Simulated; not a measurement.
**YN: two-dimensional strain map**

Theory: DFT PBE, scalar-relativistic, plane waves, PAW. Settings: plane waves to 420 eV, k-mesh 12×12×12 (Γ-centred), Gaussian smearing 0.03 eV. No spin polarisation. Energies are free energies at this smearing, counted from the undisturbed cell; pressure is positive in compression.

Zero of the scan (as given, not relaxed at this level; it stands at 2.9 GPa):

```
Y N
1.0
     0.00000    2.43850    2.43850
     2.43850    0.00000    2.43850
     2.43850    2.43850    0.00000
Y N
1 1
Direct
  0.00000 0.00000 0.00000
  0.50000 0.50000 0.50000
```

The cell is strained by p along both x and y and by q along z, fractional coordinates fixed. Points are written (p, q).

Energy above the undisturbed cell in meV/atom (a dash: not computed):

```
 p \ q  -0.030  -0.015  0.000  0.015  0.030
-0.030    92.3       ?   54.6   47.3   45.9
-0.015    47.8    28.3   17.1      ?   14.9
 0.000    23.7     7.7    0.0   -0.7    4.4
 0.015       ?     4.5    0.2    2.9   11.2
 0.030    24.9    15.9      ?   21.2   32.7
```

Question: Fill in the withheld energies.

Answer: (-0.030, -0.015): 69.2; (-0.015, 0.015): 13.1; (0.015, -0.030): 16.9; (0.030, 0.000): 15.2.

Run times: 25 of the runs behind this (PBE single point; inputs of 2 atoms) took 1.7 to 4.7 s of wall time each (median 3.2 s), on one thread of Arm Neoverse V1. Launch command: `dft run input.yaml --threads 1 --pin off --max-ram 2560MiB --backend cpu --events-out ev --progress --plain --runs-dir out`. The hosts were shared with other jobs. The program was a development build.
